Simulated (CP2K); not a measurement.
Crystal: ZrO2.

```xyz
6
Lattice="3.5961 0.0000 0.0000 0.0000 3.5961 0.0000 0.0000 0.0000 5.1770" Properties=species:S:1:pos:R:3 pbc="T T T"
Zr    3.5577    3.5870    0.0307
Zr    1.7596    1.7890    2.6192
O     3.5577    1.7890    1.0816
O     3.5577    1.7890    3.6701
O     1.9901    0.0453    1.3840
O     1.7596    3.5870    4.1568
```

The cell isn't the ideal one: atom 5 moved 0.30 Å.

Base run:

- Program: CP2K 2026.2
- Functional: AM05
- Potentials or basis: POTENTIAL_UZH Zr GTH-PBE-q12, O GTH-PBE-q6; DZVP-MOLOPT-PBE-GTH basis
- Density cutoff: 11565 eV
- k mesh: 7 × 7 × 5
- Occupations: fermi-dirac, width 0.05 eV
- Spin: no spin polarisation

Its results: band gap on the k mesh 3.81 eV, indirect (least direct gap 3.96 eV); pressure 3.2 GPa; largest force 3.871 eV/Å.

Question: The run is repeated on the same cell with these changes: functional from AM05 to PBE. What comes out?

Answer: Band gap on the k mesh 3.85 eV, indirect (least direct gap 3.99 eV); pressure 8.9 GPa; largest force 3.972 eV/Å.

PBE binds less tightly than AM05, so the same cell stands under more pressure.

Caveats: an odd mesh through Γ misses points on the zone boundary, where band edges often lie; the basis of atomic orbitals isn't converged, which shifts pressures, moduli and gaps; the potentials were made for another functional, which shifts forces and pressure (some runs); forces of over 1 eV/Å show positions far from the minimum, so gaps and moduli don't describe the material at rest (some runs).

Time and hardware: of two timed runs behind this (inputs of 6 atoms), the shorter took 2.1 min of wall time and the longer 2.2 min, on one thread of Arm Neoverse V1. Launch command: `OMP_NUM_THREADS=1 cp2k.psmp -i zro2_charges.inp -o zro2_charges.out`. The hosts were shared, so the times are rough.
